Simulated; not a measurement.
Crystal: Cr2C.

```xyz
3
Lattice="2.8155 0.0000 0.0000 -1.4078 2.4383 0.0000 0.0000 0.0000 4.2309" Properties=species:S:1:pos:R:3 pbc="T T T"
Cr    0.0000    1.6256    3.1871
Cr    1.4078    0.8128    1.0438
C     0.0000    0.0000    2.1155
```

The cell comes from a database or a generator and needn't be the stable form of this composition.

Program: an electronic-structure code. Alike in all runs: task single point; level PBEsol; potentials or basis built-in PAW; spin collinear, ferromagnetic start; cell as given; k mesh 9 × 9 × 5; cutoff (eV) 420; smearing fermi-dirac 0.05 eV.

Task: Order these runs on this cell by their pressure, lowest first.
A. fixed moment (μB) 9.0
B. fixed moment (μB) 4.5
C. fixed moment (μB) 1.5
D. fixed moment (μB) 7.5
E. fixed moment (μB) 12.0

Result: C (-0.7 GPa), B (26.2 GPa), D (70.6 GPa), A (103.2 GPa), E (179.0 GPa).

Caveats: the total moment is fixed, so each spin has its own Fermi level; the PAW data sets come from PBE, with cores solved anew for the run's functional, which leaves a small shift of forces and pressure; the thresholds are loose for stress; the pressure on the cell as given is tens of GPa (some runs).

Time and hardware: 5 timed runs behind this (PBEsol single point; inputs of 3 atoms) took 1.8 to 2.5 s of wall time each (median 1.9 s), on 2 threads of AMD EPYC 7R13 (Zen 3). The hosts were shared, so the times are rough. The program was a development build.
